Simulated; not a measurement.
LuN, DFT, PBEsol, PAW with the program's default frozen-core files, scalar-relativistic, run on 1 thread of Arm Neoverse V1 on a shared host.

The cell is the one relaxed in the Materials Project (mp-1102), not relaxed further here; entries there can be hypothetical. The listed cell was then made from it by scaling, straining or moving an atom.

Command: `dft run input.yaml --threads 1 --pin off --max-ram 2048MiB --backend cpu --events-out ev --progress --plain --runs-dir out`

```yaml
crystal:
  lattice:
    - [0.0, 2.3141692146, 2.3141692146]
    - [2.3141692146, 0.0, 2.3141692146]
    - [2.3141692146, 2.3141692146, 0.0]
  atoms:
    - { symbol: Lu, position: [0.0, 0.0, 0.0] }
    - { symbol: "N", position: [0.5, 0.5, 0.5] }
kpoints:
  mp_grid: { grid: [12, 12, 12] }
scf:
  occupations: { method: fermi_dirac, width: 0.05 }
hamiltonian:
  xc: pbesol
  pseudopotentials: { kind: paw }
output:
  forces: true
  stress: true
  eigenvalues: true
  efg: { contact_densities: true }
```

How large is the problem that the program sets up?

72 irreducible k-points, 531 plane waves at Γ, 19 bands.

About how long does it take?

4.4 s of wall time for 7 SCF iterations. Times on shared machines scatter by tens of per cent.

And the same cell and mesh by all-electron LAPW, asked for forces, stress, eigenvalues, on the same hardware?

20 s.

And the same cell and mesh by crystal-made all-electron datasets, asked for forces, stress, eigenvalues, efg, on the same hardware?

11 s.
